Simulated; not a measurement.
## Al$_{5}$C$_{3}$N: input, output and frames of a trajectory

These are results of DFT PBE, scalar-relativistic, plane waves, PAW, not measurements. Settings: plane waves to 420 eV, k-mesh 6×6×1 (shifted by 0.5, 0.5, 0.0 steps), Fermi–Dirac smearing 0.02 eV. The mesh is coarse. No spin polarisation.

18 atoms, starting at 1.00 times the perfect crystal's volume (space group P6_3mc); Langevin thermostat at 150 K (friction 0.02 fs⁻¹), fixed cell; 220 steps of 2 fs. The run is short and not equilibrated.

The calculation finished and met its thresholds.

It took 10 min on 4 threads of Arm Neoverse V1 (shared host), peak memory 0.69 GiB.

Command:
```bash
dft run input.yaml --threads 4 --pin off --max-ram 9216MiB --backend cpu --events-out ev --progress --plain --runs-dir out
```

Input:
```yaml
crystal:
  lattice:
    - [3.3087308906, 0.0, 0.0]
    - [-1.6543654453, 2.8654450055, 0.0]
    - [0.0, 0.0, 21.8376474347]
  atoms:
    - { symbol: Al, position: [0.0, 0.0, 0.6591089433] }
    - { symbol: Al, position: [0.3333333333, 0.6666666667, 0.0446159938] }
    - { symbol: Al, position: [0.3333333333, 0.6666666667, 0.2625924147] }
    - { symbol: Al, position: [0.6666666667, 0.3333333333, 0.9528005365] }
    - { symbol: Al, position: [0.6666666667, 0.3333333333, 0.5446159938] }
    - { symbol: Al, position: [0.0, 0.0, 0.847638511] }
    - { symbol: Al, position: [0.0, 0.0, 0.1591089433] }
    - { symbol: Al, position: [0.3333333333, 0.6666666667, 0.4528005365] }
    - { symbol: Al, position: [0.6666666667, 0.3333333333, 0.7625924147] }
    - { symbol: Al, position: [0.0, 0.0, 0.347638511] }
    - { symbol: C, position: [0.0, 0.0, 0.248904404] }
    - { symbol: C, position: [0.3333333333, 0.6666666667, 0.3657467424] }
    - { symbol: C, position: [0.0, 0.0, 0.748904404] }
    - { symbol: C, position: [0.0, 0.0, 0.5020003055] }
    - { symbol: C, position: [0.6666666667, 0.3333333333, 0.8657467424] }
    - { symbol: C, position: [0.0, 0.0, 0.0020003055] }
    - { symbol: "N", position: [0.3333333333, 0.6666666667, 0.1295911489] }
    - { symbol: "N", position: [0.6666666667, 0.3333333333, 0.6295911489] }
basis:
  ecutwfc: 420
kpoints:
  mp_grid: { grid: [6, 6, 1], shift: [0.5, 0.5, 0.0] }
hamiltonian:
  xc: pbe
scf:
  occupations: { method: fermi_dirac, width: 0.02 }
  lower_state_search: "off"
  convergence: { dr2_threshold: 1.0e-07 }
output:
  forces: true
  stress: true
md:
  timestep: 2.0
  n_steps: 220
  ensemble: nvt_langevin
  temperature: 150.0
  initial_velocities: maxwell_boltzmann
  seed: 17241
  friction: 0.02
```

Output (its end):
```
...
SCF converged after 6 iterations
Free energy (F): -7654.256706 eV
Harris-Foulkes:  -7654.256706 eV  (|F-HF|=2.78e-8)
Internal energy: -7654.256705 eV  (E = F + TS)
E sigma→0 (E₀):  -7654.256706 eV
Fermi energy:    8.857340 eV
--- Per-component energies (eV) ---
  E_band       = 158.626595
  E_kinetic    = 1053.685584
  E_local      = -1135.941480  (includes V_loc(G=0)·N_el)
  E_nonlocal   = 350.645215
  E_hartree    = 410.196635
  E_xc         = -818.213029
  E_vxc        = -815.885158  (∫ρ·V_xc dr)
  E_paw        = -5523.739170  (= ΣΔE_a)
  E_vpaw       = -114.271443  (= ΣTr[D̂ρ^β])
  E_aug_tail   = 0.000212  (compensation charges beyond the density's cutoff)
  E_ewald      = -1990.890672
  E_smearing   = -0.000000  (= −TS)
  E_closure    = 0.000000  (closes the sum)
  Σ components = -7654.256706   (vs F -7654.256706, Δ=0.00e0)
--- Forces (eV/Å), atoms counted from 1 ---
  atom   1  Al    -0.37963579     0.35781394     0.39087278
  atom   2  Al    -0.41309275     0.44936241    -0.12335623
  atom   3  Al     0.88153770    -0.60665087    -0.23672204
  atom   4  Al     0.66022194     0.03732683     0.00370099
  atom   5  Al     0.44546091    -0.00871460     1.01984187
  atom   6  Al    -0.26765651     0.15679118    -0.64478212
  atom   7  Al     0.01503938    -0.12425062    -0.35099675
  atom   8  Al     0.01847859    -0.07497382    -0.67640004
  atom   9  Al     0.45244291     0.11933233    -0.59102992
  atom  10  Al    -0.39041400     0.52673988     0.71551647
  atom  11  C     -1.00705404     0.82186160    -0.30683650
  atom  12  C      0.40414143    -0.57207273    -0.44238201
  atom  13  C     -0.39930588    -0.21113096     0.88617279
  atom  14  C     -0.26943934     0.15975268     0.21512347
  atom  15  C      0.17541728     0.23054553     0.58841144
  atom  16  C     -0.11580564    -0.59191241     0.40686816
  atom  17  N      0.07208695    -0.11322989     0.15619161
  atom  18  N      0.11752358    -0.55659663    -1.01029005
  max |Σ_I F_I| component: 9.61e-5 eV/Å
--- Stress (GPa, compression-positive) ---
        1.165024      -0.725663       0.342289
       -0.725669      -0.274641       0.247893
        0.342279       0.247891       0.163934
  P = ⅓ Tr σ = 0.3514 GPa (3.514 kbar)
--- MD trajectory: 220 steps, t = 0.0 → 440.0 fs ---
  final state: T = 214.6 K   F+E_penalty+E_count = -7654.25670551 eV   E_kin = 0.499413 eV
```

Frames along the run (Å, eV/Å; dE is the potential energy from the first frame):

```xyz
18
Lattice="3.309 0.000 0.000 -1.654 2.865 0.000 0.000 0.000 21.838" Properties=species:S:1:pos:R:3:forces:R:3 pbc="T T T" time_fs=0.00 dE_eV=0.0000 T_K=142
Al    0.000    0.000   14.393    0.001    0.000    0.002
Al    0.000    1.910    0.974    0.001   -0.001    0.004
Al    0.000    1.910    5.734    0.003   -0.002    0.002
Al    1.654    0.955   20.807    0.001    0.000   -0.002
Al    1.654    0.955   11.893   -0.001    0.001    0.004
Al    0.000    0.000   18.510    0.003   -0.002   -0.002
Al    0.000    0.000    3.475   -0.001    0.000    0.002
Al    0.000    1.910    9.888   -0.001    0.000   -0.002
Al    1.654    0.955   16.653   -0.003    0.002    0.002
Al    0.000    0.000    7.592   -0.003    0.002   -0.002
C     0.000    0.000    5.435   -0.004    0.002   -0.003
C     0.000    1.910    7.987    0.005   -0.003    0.003
C     0.000    0.000   16.354    0.004   -0.002   -0.003
C     0.000    0.000   10.963    0.002   -0.001    0.000
C     1.654    0.955   18.906   -0.005    0.003    0.003
C     0.000    0.000    0.044   -0.002    0.001    0.000
N     0.000    1.910    2.830    0.002   -0.001   -0.004
N     1.654    0.955   13.749   -0.002    0.001   -0.004
18
Lattice="3.309 0.000 0.000 -1.654 2.865 0.000 0.000 0.000 21.838" Properties=species:S:1:pos:R:3:forces:R:3 pbc="T T T" time_fs=40.00 dE_eV=0.2164 T_K=119
Al   -0.056   -0.086   14.368   -0.149    0.258    0.104
Al    0.006    1.961    0.953    0.239   -0.098   -0.081
Al    0.066    1.890    5.689   -0.234    0.790   -0.006
Al    1.675    0.971   20.806    0.037    0.057   -0.599
Al    1.590    0.951   11.859    0.251   -0.039    0.586
Al    0.016   -0.088   18.475    0.073    1.213    0.391
Al    0.036   -0.003    3.450    0.212    0.198   -0.381
Al    0.014    1.946    9.878   -0.159   -0.104   -0.018
Al    1.644    0.926   16.635    0.868    0.267    0.113
Al    0.034    0.051    7.535   -0.262   -0.083    0.448
C     0.059    0.011    5.387    0.038   -0.500    0.403
C     0.012    1.970    7.976    0.377   -0.246   -0.341
C     0.035   -0.008   16.356   -0.962   -0.600   -0.578
C    -0.030   -0.006   11.008   -0.124    0.042   -0.836
C     1.681    0.926   18.900   -0.153   -0.899   -0.070
C     0.042    0.052    0.001   -0.208   -0.147    0.482
N     0.065    1.932    2.807   -0.262   -0.117    0.068
N     1.545    0.891   13.709    0.419    0.008    0.315
18
Lattice="3.309 0.000 0.000 -1.654 2.865 0.000 0.000 0.000 21.838" Properties=species:S:1:pos:R:3:forces:R:3 pbc="T T T" time_fs=80.00 dE_eV=0.2846 T_K=127
Al   -0.159   -0.060   14.353    1.019   -0.342    0.731
Al    0.001    2.010    0.939    0.463   -0.256   -0.025
Al    0.033    1.956    5.731    0.544    0.483   -0.417
Al    1.735    1.053   20.768   -0.165   -0.224    0.301
Al    1.528    0.863   11.897    0.388    0.109   -0.642
Al    0.074   -0.031   18.492   -0.213    0.392   -0.204
Al    0.081    0.015    3.429   -0.349    0.174    0.222
Al   -0.067    1.840    9.817    0.075    0.090    0.892
Al    1.684    0.859   16.575    0.314    0.246    0.554
Al    0.060    0.038    7.554   -0.520   -0.170   -0.220
C     0.066    0.080    5.417   -0.493   -0.698   -0.173
C     0.032    1.937    7.931    0.353    0.118    0.272
C     0.049   -0.099   16.336   -0.571    0.170   -0.603
C    -0.057   -0.081   10.939   -0.283   -0.016   -0.008
C     1.726    0.955   18.878   -0.010   -0.534   -0.022
C     0.054    0.069    0.041   -0.237    0.151   -0.334
N     0.039    1.930    2.785    0.232    0.055    0.300
N     1.570    0.870   13.764   -0.549    0.253   -0.625
18
Lattice="3.309 0.000 0.000 -1.654 2.865 0.000 0.000 0.000 21.838" Properties=species:S:1:pos:R:3:forces:R:3 pbc="T T T" time_fs=120.00 dE_eV=0.3032 T_K=144
Al   -0.071   -0.006   14.361    0.097    0.114   -0.057
Al    0.058    2.010    0.969   -0.035   -0.194   -0.699
Al    0.035    1.991    5.684   -0.055    0.339    0.151
Al    1.721    1.001   20.799   -0.006    0.170   -0.582
Al    1.644    0.810   11.842   -0.548    0.257    0.124
Al    0.072    0.027   18.532    0.165    0.372   -0.575
Al    0.003    0.080    3.446    0.166   -0.355   -0.080
Al   -0.080    1.767    9.866    0.216    0.244   -1.018
Al    1.684    0.913   16.651    0.387   -0.041   -0.201
Al    0.069    0.054    7.507   -0.422   -0.617    0.536
C     0.028    0.111    5.379    0.110   -0.668   -0.053
C     0.051    1.923    7.926    0.080    0.590    0.244
C     0.050   -0.061   16.320   -0.413    0.471    0.123
C    -0.092   -0.142   10.884    0.428    0.118    0.251
C     1.749    1.016   18.864   -0.428   -0.696    0.792
C     0.061    0.086   -0.027   -0.007   -0.123    0.615
N     0.021    1.932    2.794   -0.026    0.507    0.173
N     1.551    0.988   13.677    0.292   -0.487    0.256
18
Lattice="3.309 0.000 0.000 -1.654 2.865 0.000 0.000 0.000 21.838" Properties=species:S:1:pos:R:3:forces:R:3 pbc="T T T" time_fs=160.00 dE_eV=0.4011 T_K=146
Al    0.037    0.051   14.428   -0.026   -0.411   -0.448
Al    0.021    1.997    0.974   -0.111   -0.251   -0.145
Al   -0.009    1.958    5.688   -0.047    0.557    0.154
Al    1.715    0.949   20.837   -0.207    0.292   -0.338
Al    1.632    0.750   11.829    0.720    0.951    1.172
Al    0.014    0.056   18.531    0.745   -0.314    0.079
Al   -0.031    0.102    3.454    0.004    0.445   -0.226
Al    0.001    1.887    9.816    0.162   -0.398    0.527
Al    1.680    1.075   16.636    0.248   -0.490    0.556
Al    0.006    0.028    7.559   -0.232   -0.059   -0.213
C    -0.014    0.081    5.417    0.073   -0.624   -0.210
C    -0.006    1.929    7.938    0.205    0.156   -0.101
C     0.040    0.109   16.409   -0.261    0.029   -0.825
C     0.072   -0.131   10.937   -0.841   -0.127   -0.460
C     1.708    0.983   18.924   -0.707    0.527    0.280
C     0.005    0.041    0.103    0.204    0.213   -0.499
N    -0.037    2.136    2.785    0.137   -0.761    0.948
N     1.691    0.904   13.740   -0.067    0.265   -0.252
18
Lattice="3.309 0.000 0.000 -1.654 2.865 0.000 0.000 0.000 21.838" Properties=species:S:1:pos:R:3:forces:R:3 pbc="T T T" time_fs=200.00 dE_eV=0.3215 T_K=165
Al    0.049   -0.008   14.375   -0.180   -0.064    0.783
Al   -0.036    1.942    1.026    0.219    0.471   -0.688
Al   -0.034    1.973    5.714   -0.438    0.657   -0.010
Al    1.630    1.064   20.843    0.204   -0.140   -0.265
Al    1.648    0.928   11.897   -0.368   -0.255   -0.074
Al    0.020    0.134   18.524    0.089    0.009    0.270
Al   -0.075    0.238    3.453    0.173   -1.076    0.807
Al   -0.035    1.837    9.857   -0.079    0.191    0.407
Al    1.723    1.093   16.676    0.025   -0.278    0.004
Al    0.003    0.060    7.539   -0.161    0.121    0.379
C    -0.071    0.097    5.421    0.624   -0.474   -0.184
C     0.006    1.977    7.967   -0.141   -0.178   -0.187
C     0.080    0.128   16.389   -0.323   -0.007   -0.591
C    -0.110   -0.078   10.977    0.665    0.255   -0.286
C     1.670    1.094   18.948    0.096   -0.110   -0.215
C     0.042    0.077    0.038   -0.459    0.018    0.746
N    -0.052    2.070    2.879   -0.046    0.431   -0.601
N     1.681    0.893   13.762    0.099    0.429   -0.294
18
Lattice="3.309 0.000 0.000 -1.654 2.865 0.000 0.000 0.000 21.838" Properties=species:S:1:pos:R:3:forces:R:3 pbc="T T T" time_fs=240.00 dE_eV=0.2606 T_K=142
Al   -0.028    0.044   14.338   -0.007    0.117    0.754
Al    0.014    2.050    0.996   -0.439   -0.126   -0.448
Al   -0.001    2.028    5.717   -0.726    0.126    0.244
Al    1.592    1.088   20.844    0.211   -0.043   -0.372
Al    1.579    1.060   11.838    0.374   -0.178    0.867
Al   -0.013    0.117   18.539   -0.882   -0.545   -0.040
Al   -0.036    0.069    3.467   -0.250    0.377    0.270
Al   -0.094    1.917    9.885    0.219    0.478   -0.144
Al    1.669    1.067   16.641    0.421   -0.234    0.206
Al   -0.038    0.107    7.618    0.422   -0.625   -0.322
C    -0.040    0.133    5.446    0.615   -0.350   -0.251
C    -0.008    1.978    8.004   -0.412    0.636   -0.146
C     0.050    0.099   16.367   -0.776    0.133   -0.698
C    -0.006    0.107   10.965   -0.498   -0.334   -0.281
C     1.582    1.043   18.952    1.055    0.546   -0.262
C    -0.040    0.126    0.035    0.140    0.066    0.578
N    -0.077    2.019    2.834    0.419   -0.208    0.226
N     1.611    0.996   13.707    0.115    0.163   -0.182
18
Lattice="3.309 0.000 0.000 -1.654 2.865 0.000 0.000 0.000 21.838" Properties=species:S:1:pos:R:3:forces:R:3 pbc="T T T" time_fs=280.00 dE_eV=0.4050 T_K=123
Al   -0.049    0.063   14.403    0.081    0.474    0.684
Al   -0.100    2.138    1.031    0.534   -0.294   -0.921
Al    0.007    2.019    5.741   -0.223   -0.270   -0.015
Al    1.633    1.159   20.803   -0.014   -0.122   -0.024
Al    1.573    1.093   11.927    0.160    0.040    0.064
Al    0.058    0.039   18.503   -1.364   -0.575   -0.022
Al   -0.024    0.007    3.505    0.120    0.043   -0.024
Al    0.031    2.136    9.898   -0.505   -0.533   -0.574
Al    1.661    1.074   16.657    0.202   -0.336    0.133
Al   -0.025    0.058    7.577    0.451   -0.106    0.015
C     0.001    0.104    5.457    0.058   -0.094   -0.222
C    -0.003    1.948    7.947   -0.286    0.533    1.123
C     0.017    0.116   16.388   -0.226   -0.126   -0.730
C    -0.081    0.135   11.004    0.364    0.177   -0.116
C     1.649    0.933   18.881    1.191    1.287    0.752
C    -0.008    0.250    0.042   -0.334   -0.370    0.324
N    -0.002    1.887    2.862   -0.212    0.617    0.131
N     1.600    1.068   13.796    0.004   -0.342   -0.579
18
Lattice="3.309 0.000 0.000 -1.654 2.865 0.000 0.000 0.000 21.838" Properties=species:S:1:pos:R:3:forces:R:3 pbc="T T T" time_fs=320.00 dE_eV=0.3157 T_K=158
Al   -0.045    0.107   14.499    0.017   -0.383   -0.375
Al    0.019    2.088    0.948   -0.578   -0.158    0.813
Al    0.008    1.929    5.790    0.104    0.529   -0.093
Al    1.590    1.171   20.820    0.186   -0.458   -0.673
Al    1.663    1.117   11.970   -0.091    0.090    0.008
Al   -0.019    0.055   18.537    0.554    0.220   -0.055
Al   -0.004    0.082    3.483    0.443    0.280    0.380
Al    0.041    2.177    9.946   -0.146   -0.587   -0.606
Al    1.671    1.015   16.738    0.324    0.194   -0.323
Al    0.056    0.044    7.601   -0.144   -0.202    0.550
C     0.005    0.040    5.490    0.107   -0.287   -0.806
C     0.059    1.938    8.026   -0.115    0.418    0.183
C     0.045    0.066   16.429   -0.670   -0.104    0.057
C     0.003    0.188   10.977    0.136   -0.029    0.647
C     1.664    1.017   18.893   -0.496    0.050    1.054
C    -0.076    0.159    0.046    0.603    0.263   -0.240
N     0.053    2.050    2.814   -0.510   -0.336   -0.029
N     1.592    1.001   13.851    0.277    0.500   -0.491
18
Lattice="3.309 0.000 0.000 -1.654 2.865 0.000 0.000 0.000 21.838" Properties=species:S:1:pos:R:3:forces:R:3 pbc="T T T" time_fs=360.00 dE_eV=0.2838 T_K=164
Al    0.017    0.142   14.454   -0.110    0.468    0.249
Al   -0.027    1.996    0.973    0.121    0.439    0.175
Al    0.083    1.956    5.788   -0.043   -0.107    0.057
Al    1.645    1.101   20.811   -0.104   -0.098    0.328
Al    1.666    1.115   11.980   -0.303    0.038    0.215
Al   -0.048    0.161   18.603    1.025   -0.458   -0.908
Al    0.064    0.175    3.467   -0.051   -0.379    0.638
Al   -0.063    2.051   10.022    0.299    0.018   -0.290
Al    1.655    1.039   16.732    0.372    0.044   -0.354
Al   -0.008    0.093    7.710    0.736    0.140   -0.021
C     0.092    0.025    5.480   -0.328    0.584   -0.197
C     0.026    2.016    8.134   -0.509   -0.240   -0.636
C     0.031    0.070   16.416   -0.577    0.427    0.172
C    -0.025    0.162   11.073    0.113   -0.077   -0.026
C     1.653    1.106   18.914   -0.794    0.147    0.807
C    -0.035    0.137    0.069    0.145   -0.225   -0.331
N     0.060    2.070    2.823   -0.099   -0.033    0.073
N     1.651    1.173   13.820    0.107   -0.690    0.047
18
Lattice="3.309 0.000 0.000 -1.654 2.865 0.000 0.000 0.000 21.838" Properties=species:S:1:pos:R:3:forces:R:3 pbc="T T T" time_fs=400.00 dE_eV=0.5245 T_K=114
Al    0.051    0.266   14.481    0.217   -0.903   -0.172
Al   -0.018    2.023    1.039    0.336   -0.204   -0.112
Al    0.040    2.054    5.900    0.808   -0.561   -0.187
Al    1.679    0.966   20.851   -0.096    0.330   -0.898
Al    1.596    1.090   11.995    0.307   -0.434    0.580
Al   -0.006    0.149   18.487    0.311   -0.125    0.821
Al    0.054    0.204    3.604    0.169   -0.076   -0.157
Al   -0.001    1.902    9.978   -0.146    0.462    1.503
Al    1.625    1.042   16.708    0.732   -0.021   -0.103
Al    0.020    0.099    7.800    0.606    0.871   -0.950
C     0.086    0.115    5.579   -0.962    0.598    0.109
C     0.046    2.066    8.133   -0.543   -0.928   -0.371
C     0.006    0.068   16.391   -0.481    0.581    0.299
C    -0.064    0.075   11.115    0.224    0.270   -0.781
C     1.672    1.115   18.923   -0.353   -0.323    0.152
C     0.022    0.028    0.002   -0.115    0.295    1.106
N     0.081    2.133    2.925   -0.324   -0.319   -0.161
N     1.749    1.118   13.860   -0.690    0.486   -0.678
18
Lattice="3.309 0.000 0.000 -1.654 2.865 0.000 0.000 0.000 21.838" Properties=species:S:1:pos:R:3:forces:R:3 pbc="T T T" time_fs=440.00 dE_eV=0.3305 T_K=215
Al    0.093    0.148   14.471   -0.380    0.358    0.391
Al    0.073    2.060    1.098   -0.413    0.449   -0.123
Al    0.058    2.059    5.942    0.882   -0.607   -0.237
Al    1.560    1.114   20.891    0.660    0.037    0.004
Al    1.628    1.120   11.982    0.445   -0.009    1.020
Al    0.023    0.068   18.635   -0.268    0.157   -0.645
Al    0.055    0.204    3.654    0.015   -0.124   -0.351
Al    0.018    2.076   10.047    0.018   -0.075   -0.676
Al    1.666    1.065   16.777    0.452    0.119   -0.591
Al    0.067    0.142    7.719   -0.390    0.527    0.716
C     0.106    0.109    5.616   -1.007    0.822   -0.307
C     0.043    2.091    8.155    0.404   -0.572   -0.442
C     0.038    0.121   16.410   -0.399   -0.211    0.886
C     0.034    0.145   11.056   -0.269    0.160    0.215
C     1.662    1.018   18.978    0.175    0.231    0.588
C     0.002    0.232    0.109   -0.116   -0.592    0.407
N     0.050    2.120    2.964    0.072   -0.113    0.156
N     1.703    1.163   13.864    0.118   -0.557   -1.010
```